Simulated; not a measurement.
The system is NaMoO2.

```
CELL_PARAMETERS angstrom
1.61678 0.93345 5.21932
-1.61678 0.93345 5.21932
0.00000 -1.86689 5.21932
ATOMIC_POSITIONS crystal
Mo 0.00000 0.00000 0.00000
Na 0.50000 0.50000 0.50000
O 0.73490 0.73490 0.73490
O 0.26510 0.26510 0.26510
```

The cell comes from a database or a generator and needn't be the stable form of this composition.

Base run:

| Property | Result |
| --- | --- |
| Program | unnamed code |
| Functional | r2SCAN |
| Potentials or basis | built-in PAW |
| Cutoff | 500 eV (not typed: the program's choice for these potentials) |
| k mesh | 10 × 10 × 10 |
| Occupations | fermi-dirac, width 0.05 eV |
| Spin | no spin polarisation |

Its results: band gap on the k mesh none (metal or under the smearing width); pressure -10.4 GPa; largest force 0.707 eV/Å.

Task: The run is repeated on the same cell with these changes: hubbard terms from none to Mo d U = 8 eV; hubbard projectors from none to ortho-atomic (the default). What comes out?

Result: Band gap on the k mesh none (metal or under the smearing width); pressure -1.8 GPa; largest force 0.245 eV/Å.

Caveats: an odd number of electrons without spin polarisation forces a metal; a magnetic or distorted state may lie lower; the PAW data sets come from PBE, with cores solved anew for the run's functional, which leaves a small shift of forces and pressure; U without spin polarisation on a metal has little footing (some runs).

Wall time of the runs with 4 atoms in the input: r2SCAN band structure, 17 s; r2SCAN+U band structure, 22 s. They ran on 2 threads of AMD EPYC 7R43 (Zen 3). Launch command: `dft run input.yaml --threads 2 --pin off --max-ram 5632MiB --backend cpu --events-out ev --progress --plain --runs-dir out`. The times give a sense of scale, and aren't a controlled comparison. The hosts were shared, so the times are rough. The program was a development build.
